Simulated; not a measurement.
**What settings do to one calculation: rocksalt alloy of LiF and NaF (1 of 16 Li sites exchanged), 32 atoms with displaced atoms**

unnamed code (PAW, plane waves), atoms fixed. The base input:

```yaml
crystal:
  lattice:
    - [8.089874, 0.000000, 0.000000]
    - [0.000000, 8.089874, 0.000000]
    - [0.000000, 0.000000, 4.044937]
  atoms:
    - { symbol: F, position: [0.242628, 0.993258, 0.046678] }
    - { symbol: F, position: [0.250448, 0.492251, 0.987818] }
    - { symbol: F, position: [0.757677, 0.989695, 0.987134] }
    - { symbol: F, position: [0.761216, 0.504419, 0.998708] }
    - { symbol: F, position: [0.002993, 0.260204, 0.004908] }
    - { symbol: F, position: [0.992454, 0.749134, 0.004573] }
    - { symbol: F, position: [0.497525, 0.251386, 0.992330] }
    - { symbol: F, position: [0.526190, 0.751373, 0.007379] }
    - { symbol: F, position: [0.994438, 0.001861, 0.511887] }
    - { symbol: F, position: [0.009987, 0.481738, 0.500322] }
    - { symbol: F, position: [0.495161, 0.005387, 0.496078] }
    - { symbol: F, position: [0.503382, 0.501068, 0.504915] }
    - { symbol: F, position: [0.241764, 0.249543, 0.493289] }
    - { symbol: F, position: [0.239158, 0.761872, 0.502948] }
    - { symbol: F, position: [0.759281, 0.264172, 0.509620] }
    - { symbol: F, position: [0.744330, 0.743087, 0.517439] }
    - { symbol: Li, position: [0.999583, 0.007142, 0.980183] }
    - { symbol: Li, position: [0.995691, 0.504650, 0.003824] }
    - { symbol: Li, position: [0.516047, 0.995270, 0.007047] }
    - { symbol: Li, position: [0.492080, 0.499721, 0.999549] }
    - { symbol: Li, position: [0.253514, 0.239920, 0.015352] }
    - { symbol: Li, position: [0.241319, 0.763368, 0.981055] }
    - { symbol: Li, position: [0.733395, 0.243695, 0.004934] }
    - { symbol: Li, position: [0.753959, 0.732005, 0.045901] }
    - { symbol: Li, position: [0.250361, 0.001751, 0.496417] }
    - { symbol: Li, position: [0.244650, 0.509060, 0.501564] }
    - { symbol: Li, position: [0.738257, 0.998585, 0.507847] }
    - { symbol: Li, position: [0.008808, 0.241092, 0.470331] }
    - { symbol: Li, position: [0.005210, 0.764196, 0.513649] }
    - { symbol: Li, position: [0.497336, 0.246259, 0.487370] }
    - { symbol: Li, position: [0.495125, 0.751348, 0.542191] }
    - { symbol: Na, position: [0.761153, 0.511108, 0.519021] }
kpoints:
  mp_grid: { grid: [2, 2, 2], shift: [0.5, 0.5, 0.5] }
hamiltonian:
  xc: pbesol
scf:
  occupations: { method: fermi_dirac, width: 0.01 }
output:
  forces: true
  eigenvalues: true
  stress: true
  populations: true
```

Command:

```sh
dft run in.yaml --threads 7 --pin off --max-ram 13300MiB --runs-dir r --events-out ev --progress --plain
```

It converged in 8 iterations and 3.3 s of wall time on 7 threads of a Neoverse-V2 processor, on a host shared with other runs; peak host memory 1 GiB; largest force component 2.64 eV/Å, pressure 2.86 GPa. The cutoff was the default, 420 eV. The base isn't a converged reference: it has few k points, and its atoms are unrelaxed. Each run below changes the keys shown and caps the iterations.

| run | changed | ending | iterations | free energy less the base (meV per atom) | rms change of forces (eV/Å) | change of pressure (GPa) | wall time (s, shared host) |
| --- | --- | --- | --- | --- | --- | --- | --- |
| 1 | dispersion rvv10, max_iter 80 | refused | – | – | – | – | – |
| 2 | n_extra_bands 0, xc pbe, max_iter 60 | refused | – | – | – | – | – |
| 3 | initial_magnetization 8, max_iter 90 | converged | 15 | 0.0 | 0.000 | 0.00 | 8.2 CPU |
| 4 | ecutwfc 650 eV, accuracy low, max_iter 80 | converged | 8 | -3.1 | 0.001 | -0.01 | 4.2 CPU |
| 5 | max_iter 6, occupations gaussian | not converged | – | – | – | – | – |
| 6 | ecutwfc 240 eV, max_iter 80 | converged | 8 | 1894.9 | 0.112 | -5.49 | 1.6 CPU |
| 7 | mixing algorithm anderson, max_iter 70 | converged | 8 | 0.0 | 0.000 | 0.00 | 2.3 CPU |
| 8 | mixing algorithm linear, max_iter 100, total_charge 6 | refused | – | – | – | – | – |

Q: Which changes leave the result alone, and which of the same physical model moves the forces most?

A: The forces move by under 0.002 eV/Å in runs 3, 4, 7. Run 6 (ecutwfc 240 eV, max_iter 80) moves them most among the runs with the same functional, charge and dispersion term, by 0.112 eV/Å.

Q: Why did some runs give no result?

A: - run 1: inconsistent input (hamiltonian.dispersion, hamiltonian.xc): `dispersion: rvv10` has no transferable b for PBE exchange — Sabatini et al. (2013) fitted b=6.3 to rPW86, and the PBE refits of Peng & Perdew (2017) are task-dependent (b=6.6 S22 / b=10.0 layered). …
- run 2: inconsistent input (scf.n_extra_bands, scf.occupations.method): n_bands = 83 leaves no empty band above the 83 bands per channel that the deck's 166 electrons occupy, and the occupations search for the Fermi level (a smearing at a finite width, or …
- run 5: did not converge after 6 iterations: dr2 = 1.31e-6 (threshold 1.00e-7), under the density mixer `msr1`, which `scf.mixing.algorithm: auto` chose by the deck's other keys (type `scf.mixing.algorithm: msr1` to keep it);
- run 8: YAML parse error: error: line 47 column 24: unknown variant `linear`, expected one of auto, anderson, broyden, msr1
